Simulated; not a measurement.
A plane-wave DFT run (scalar-relativistic PAW potentials unless the input names others): input and command.

```yaml
crystal:
  lattice:
    - [3.9984848404, 0.0, 0.0]
    - [0.0, 3.9984848404, 0.0]
    - [0.0, 0.0, 3.9984848404]
  atoms:
    - { symbol: Nb, position: [0.0, 0.0, 0.0] }
    - { symbol: Ir, position: [0.0, 0.5, 0.5] }
    - { symbol: Ir, position: [0.5, 0.0, 0.5] }
    - { symbol: Ir, position: [0.5, 0.5, 0.0] }
basis:
  ecutwfc: 420
kpoints:
  mp_grid: { grid: [12, 12, 12] }
hamiltonian:
  xc: pbe
  hubbard: { sites: [{ species: Ir, l: d, u_eff: 6.0 }], double_counting: amf }
scf:
  occupations: { method: gaussian, width: 0.1 }
output:
  forces: true
  eigenvalues: true
  stress: true
```

```bash
dft run input.yaml --threads 1 --pin off --max-ram 2560MiB --backend cpu --events-out ev --progress --plain --runs-dir out
```

Abridged log:
```
Nb: projections on atomic orbitals take those of the free atom [Ar 3d10] 4s2 4p6 4d4 5s1, of charge +0.00 (hamiltonian.pseudopotentials.projection_atoms); the dataset's partial waves leave at most 4.9e-6 of an orbital's norm unspanned inside its sphere
Ir: projections on atomic orbitals take those of the free atom [Kr 4d10 4f14] 5s2 5p6 5d7 6s2, of charge +0.00 (hamiltonian.pseudopotentials.projection_atoms); the dataset's partial waves leave at most 8.4e-5 of an orbital's norm unspanned inside its sphere
Pseudopotentials: kind: paw
Pseudopotential: Nb, paw, valence charge 13, recommended cutoff 420 eV (normal)
Pseudopotential: Ir, paw, valence charge 17, recommended cutoff 420 eV (normal)
Functional definition: PBE
Crystal: 4 atoms, lattice volume = 63.927 Å³
Basis set: ecut = 420 eV, 1237 PW (Γ), exchange–correlation on 54×54×54 points (8 copies of the dense FFT grid, shifted against one another)
Bands: 39, of which v1, the nominal top of the filled ones, is band 32 counted from 1 (31 counted from 0)
Symmetry: 48 space group operations
Space group: Pm-3m (ITA 221), of the structure as read, at distance tolerance 4.0e-5 Å
k-points: 84 of 1728
Initial density: superposition of atomic densities (chi_scale 0.1, normalization cell, long waves kept (reshape's long-wave potential 0.00 eV rms))
Initial wavefunctions: pseudopotential atomic-orbital guess
Functional: x = pbe(κ = 0.804, μ = 0.21951497), c = pbe(β = 0.06672455)
SCF iter   1: F=—  HF=-40361.305709 eV  |F-HF|=—  |Δ(HF+E_count)|=         —  Δρ=6.74e-2  dr2=2.42e0  ethr=3.10e-3  ⟨swp⟩=4.4  Hψ=10071  notcnv=0
SCF iter   2: F=—  HF=-40361.026546 eV  |F-HF|=—  |Δ(HF+E_count)|=   2.79e-1  Δρ=4.06e-2  dr2=7.82e-1  ethr=3.10e-3  ⟨swp⟩=2.3  Hψ=4753  notcnv=0  defer=98
SCF iter   3: F=—  HF=-40361.049550 eV  |F-HF|=—  |Δ(HF+E_count)|=   2.30e-2  Δρ=1.02e-2  dr2=9.10e-2  ethr=1.22e-3  ⟨swp⟩=2.1  Hψ=5265  notcnv=0  defer=98
SCF iter   4: F=—  HF=-40361.048125 eV  |F-HF|=—  |Δ(HF+E_count)|=   1.43e-3  Δρ=4.98e-3  dr2=1.18e-2  ethr=1.42e-4  ⟨swp⟩=1.3  Hψ=3972  notcnv=0  defer=96
SCF iter   5: F=—  HF=-40361.049418 eV  |F-HF|=—  |Δ(HF+E_count)|=   1.29e-3  Δρ=2.00e-3  dr2=1.64e-3  ethr=1.84e-5  ⟨swp⟩=2.5  Hψ=4320  notcnv=0  defer=96
SCF iter   6: F=—  HF=-40361.049984 eV  |F-HF|=—  |Δ(HF+E_count)|=   5.66e-4  Δρ=4.45e-4  dr2=9.60e-5  ethr=2.57e-6  ⟨swp⟩=2.0  Hψ=4489  notcnv=0  defer=96
SCF iter   7: F=—  HF=-40361.050000 eV  |F-HF|=—  |Δ(HF+E_count)|=   1.65e-5  Δρ=5.95e-5  dr2=2.49e-6  ethr=1.50e-7  ⟨swp⟩=2.0  Hψ=4509  notcnv=0  defer=96
SCF iter   8: F=—  HF=-40361.050000 eV  |F-HF|=—  |Δ(HF+E_count)|=   3.37e-7  Δρ=1.24e-5  dr2=1.37e-7  ethr=3.90e-9  ⟨swp⟩=2.0  Hψ=4491  notcnv=0  defer=96
SCF iter   9: F=-40361.050000 eV  HF=-40361.050000 eV  |F-HF|=1.25e-9  |Δ(HF+E_count)|=  3.93e-10  Δρ=2.63e-6  dr2=4.75e-9  ethr=1.56e-10  ⟨swp⟩=8.9  Hψ=10928  notcnv=0
SCF 1 converged in 9 iterations: F = -40361.050000 eV  dr2 = 4.75e-9
SCF converged after 9 iterations
Free energy (F): -40361.050000 eV
Harris-Foulkes:  -40361.050000 eV  (|F-HF|=1.25e-9)
Internal energy: -40361.043792 eV  (E = F + TS)
E sigma→0 (E₀):  -40361.046896 eV
Entropy (-TS):   -0.006208 eV (-1.552 meV/atom)
Fermi energy:    22.032670 eV
DFT+U double counting: amf (around mean field; hamiltonian.hubbard.double_counting)
--- Forces (eV/Å), atoms counted from 1 ---
  atom   1  Nb     0.00000000     0.00000000     0.00000000
  atom   2  Ir     0.00000000     0.00000000     0.00000000
  atom   3  Ir     0.00000000     0.00000000     0.00000000
  atom   4  Ir     0.00000000     0.00000000     0.00000000
--- Stress (GPa, compression-positive) ---
      -14.060357       0.000000       0.000000
        0.000000     -14.060357       0.000000
        0.000000       0.000000     -14.060357
  P = ⅓ Tr σ = -14.0604 GPa (-140.604 kbar)
Occupation matrices written to <dir>
```

Apart from outputs and empty bands, the input differs from a reference run on usual settings in hamiltonian.hubbard: not typed → {"sites": [{"species": "Ir", "l": "d", "u_eff": 6.0}], "double_counting": "amf"}. The reference, at the same geometry (not necessarily relaxed), gave pressure -15.94 GPa, largest force 0.000 eV/Å, no gap on the mesh. This run converged in 9 SCF iterations (reference: 6) with an energy at zero smearing 138 meV/atom below the reference's (the Hamiltonian itself differs), pressure -14.06 GPa, largest force 0.000 eV/Å, no gap on the mesh.

The run took 36 s on 1 thread of Intel(R) Xeon(R) Processor @ 2.50GHz (Skylake/Cascade Lake), with other jobs on the host, peak memory 0.58 GiB.